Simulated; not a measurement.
## Perturbing VO₂

Base: a COD entry, its atoms then relaxed with PBE in this cell.

```yaml
crystal:
  lattice:
    - [9.39000, 0.00000, 0.00000]
    - [0.00000, 2.93000, 0.00000]
    - [0.00000, 0.00000, 4.89000]
  atoms:
    - { symbol: V, position: [0.13910, 0.25000, 0.07678] }
    - { symbol: V, position: [0.86090, 0.75000, 0.92322] }
    - { symbol: V, position: [0.36090, 0.75000, 0.57678] }
    - { symbol: V, position: [0.63910, 0.25000, 0.42322] }
    - { symbol: O, position: [0.77026, 0.25000, 0.14401] }
    - { symbol: O, position: [0.22974, 0.75000, 0.85599] }
    - { symbol: O, position: [0.72974, 0.75000, 0.64401] }
    - { symbol: O, position: [0.27026, 0.25000, 0.35599] }
    - { symbol: O, position: [0.96900, 0.25000, 0.79873] }
    - { symbol: O, position: [0.03100, 0.75000, 0.20127] }
    - { symbol: O, position: [0.53100, 0.75000, 0.29873] }
    - { symbol: O, position: [0.46900, 0.25000, 0.70127] }
```

Sites (sets of like atoms) are named by element and the number of their first atom in this list.

Method: Kohn–Sham DFT, PBE, plane waves and PAW, scalar-relativistic, collinear spin, 420 eV cutoff, Γ-centred 4×12×8 k-points, Fermi–Dirac smearing 0.05 eV. Start moments as typed (μB): 1 on each V, none on the rest.

Gradients in 10²¹ V/m²:

```
site          atoms  V_zz base  η base  V_zz variant  η variant
   V     1, 2, 3, 4       2.74    0.11          2.83       0.07
  O5     5, 6, 7, 8      -2.28    0.14         -2.33       0.08
  O9  9, 10, 11, 12      -1.24    0.73         -1.07       0.78
```

Question: Which change was made?
A. z compressed by 2 %, ions relaxed
B. z stretched by 3 %, ions relaxed
C. volume scaled by 1.06, ions relaxed
D. volume scaled by 0.98, ions relaxed

Answer: A. The largest change of V_zz is on O9, from -1.24 to -1.07. In per cent, |V_zz| changes by +3 on V, +2 on O (all sites that start above 2).

The run finds no gap above 0.1 eV (a metal, or nearly one), so the gradients can move by 10 % or more with the k-mesh. Semilocal functionals can leave a metal where correlation in the d or f shell opens a gap in the real compound, and that would change the values at and beside V. All moments are parallel here, as the start or the cell imposes; many such compounds order antiparallel, where fields and spin densities carried over to other atoms largely cancel. The magnetic order is the one that the run reached from its start moments, not necessarily the measured one.
For the base: At this cell the principal stresses reach 7 GPa in size with PBE, which can matter for small gradients.

Timing: 5 timed runs behind this (inputs of 12 atoms) needed 2.1 to 3.7 min of wall time each (median 2.6 min), on 4 threads of Arm Neoverse V1. Launch command: `dft run input.yaml --threads 4 --pin off --max-ram 8192MiB --backend cpu --events-out ev --progress --plain --runs-dir out`. The hosts were shared with other jobs. The program was a development build.
